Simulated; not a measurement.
## CuNiAu under changes of volume

One of the cells (13.801 Å³/atom); the others are scaled copies at fixed shape and fractional positions:

```
CELL_PARAMETERS angstrom
2.74582 0.00000 0.00000
-1.37291 2.37795 0.00000
0.00000 0.00000 6.34098
ATOMIC_POSITIONS crystal
Au 0.33333 0.66667 0.99786
Cu 0.00000 0.00000 0.35092
Ni 0.66667 0.33333 0.65122
```

The cell comes from a database or a generator and needn't be the stable form of this composition.

- Program: an electronic-structure code
- Functional: PBEsol
- Potentials or basis: built-in PAW
- Cutoff: 420 eV (not typed: the program's choice for these potentials)
- k mesh: 11 × 11 × 4
- Occupations: fermi-dirac, width 0.05 eV
- Spin: collinear spin, ferromagnetic start
- Starting moments: [0.0, 0.6, 1.0] μB

```tsv
volume (Å³/atom)	energy over the lowest point (meV/atom)	pressure (GPa)	largest force (eV/Å)
12.973	2.26	3.4	0.078
13.249	0.00	-0.6	0.060
13.525	4.24	-4.1	0.043
13.801	14.19	-7.2	0.041
14.077	29.15	-9.9	0.037
14.353	?	?	?
14.629	71.61	-14.4	0.055
```

What does the run at 14.353 Å³/atom give?

Energy over the lowest point 48.47 meV/atom; pressure -12.3 GPa; largest force 0.043 eV/Å.

Worked out: A Birch-Murnaghan fit of order 3 (a polynomial in V^(-2/3)) to the other rows has its minimum at 13.20 Å³/atom with B0 = V·E''(V) = 185 GPa and B' = 5.3 at fixed shape and positions, which overstates the stiffness. It gives 48.47 meV/atom at 14.353 Å³/atom, against the run's 48.47, and -dE/dV = -12.4 GPa, against -12.3.

Energies are extrapolated to zero smearing.

Caveats: the PAW data sets come from PBE, with cores solved anew for the run's functional, which leaves a small shift of forces and pressure; the starting moments weren't kept.

Timing: 6 of the runs behind this (PBEsol single point; inputs of 3 atoms) needed 24 to 49 s of wall time each (median 41 s), on one thread of Intel Xeon at 2.3 GHz. Launch command: `dft run input.yaml --threads 1 --pin off --max-ram 3584MiB --backend cpu --events-out ev --progress --plain --runs-dir out`. The hosts were shared, and the program was a development build.
